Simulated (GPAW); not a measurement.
Input of a GPAW 26.7.0 run:

The input run.py:

```python
from ase import Atoms
from ase.dft.bandgap import bandgap
from ase.io import write
from ase.units import GPa
from gpaw import GPAW, PW

atoms = Atoms(['K', 'K', 'S'],
              cell=[[0.0, 3.7069394613, 3.7069394613],
                    [3.7069394613, 0.0, 3.7069394613],
                    [3.7069394613, 3.7069394613, 0.0]],
              scaled_positions=[[0.25, 0.25, 0.25],
                                [0.75, 0.75, 0.75],
                                [0.0, 0.0, 0.0]],
              pbc=True)

calc = GPAW(mode=PW(600),
            xc='MGGA_X_R2SCAN+MGGA_C_R2SCAN',
            kpts={'size': (6, 6, 6), 'gamma': True},
            occupations={'name': 'fermi-dirac', 'width': 0.05},
            nbands=22,
            convergence={'density': 1e-05, 'energy': 1e-05},
            maxiter=150,
            txt='gpaw.txt')
atoms.calc = calc
energy = atoms.get_potential_energy()
forces = atoms.get_forces()
stress = atoms.get_stress()
calc.write('gs.gpw')
write('result.traj', atoms)
print(f'Energy: {energy:.6f} eV')
print('Forces (eV/A):')
print(forces.round(4))
print('Stress (GPa):', (stress / GPa).round(3))
print('Fermi level:', round(calc.get_fermi_level(), 4), 'eV')
print(f'Gap: {bandgap(calc)[0]:.4f} eV, direct: {bandgap(calc, direct=True)[0]:.4f} eV')

path = atoms.cell.bandpath('GXWKGLUWLK,UX', npoints=100, eps=1e-4)
bs_calc = calc.fixed_density(kpts=path, symmetry='off', nbands=40,
                             convergence={'bands': 'CBM+6.0', 'eigenstates': 1e-6}, txt='bands.txt')
bs = bs_calc.band_structure()
bs.write('bs.json')
print(f'Gap on the path: {bandgap(bs_calc)[0]:.4f} eV')
```

Potentials or basis: GPAW PAW data sets (gpaw-data 1.2.1), pw.

Launch:

```console
$ OMP_NUM_THREADS=1 python run.py
```

Problem. What does it give for the band gap along the path?

Solution. 2.75 eV, indirect (least direct gap 2.94 eV).

Problem. What does it give for the pressure?

Solution. -0.1 GPa.

Problem. Estimate the band gap on the k mesh.

Solution. 2.75 eV, indirect (least direct gap 2.94 eV).

Levels at the corners of the path, in eV from the valence-band top:
```tsv
point	band 8	band 9	band 10	band 11	band 12	band 13	band 14	band 15	band 16	band 17
Γ	-13.02	-10.04	-0.19	-0.19	-0.19	2.75	5.96	5.96	7.97	7.97
X	-12.95	-9.79	-0.70	0.00	0.00	3.71	5.89	7.16	7.19	8.09
W	-12.96	-9.79	-0.36	-0.36	-0.02	3.93	6.34	6.34	7.15	7.84
K	-12.96	-9.79	-0.52	-0.20	-0.01	3.95	6.03	6.87	7.15	7.33
Γ	-13.02	-10.04	-0.19	-0.19	-0.19	2.75	5.96	5.96	7.97	7.97
L	-13.13	-9.84	-0.60	-0.06	-0.06	4.95	5.59	6.24	6.24	8.18
U	-12.96	-9.79	-0.52	-0.20	-0.01	3.95	6.03	6.87	7.15	7.33
W	-12.96	-9.79	-0.36	-0.36	-0.02	3.93	6.34	6.34	7.15	7.84
L	-13.13	-9.84	-0.60	-0.06	-0.06	4.95	5.59	6.24	6.24	8.18
K	-12.96	-9.79	-0.52	-0.20	-0.01	3.95	6.03	6.87	7.15	7.33
U	-12.96	-9.79	-0.52	-0.20	-0.01	3.95	6.03	6.87	7.15	7.33
X	-12.95	-9.79	-0.70	0.00	0.00	3.71	5.89	7.16	7.19	8.09
```

Caveat: the PAW data sets were made with another functional, which shifts forces and pressure a little. r2SCAN opens gaps a little over a GGA but as a rule still falls short of measured ones.

Timing: the r2SCAN band structure behind this (3 atoms in its input) took 4.3 min (wall time) on one thread of Intel Xeon 6975P-C (Granite Rapids). The host was shared with other jobs, which can slow a run.
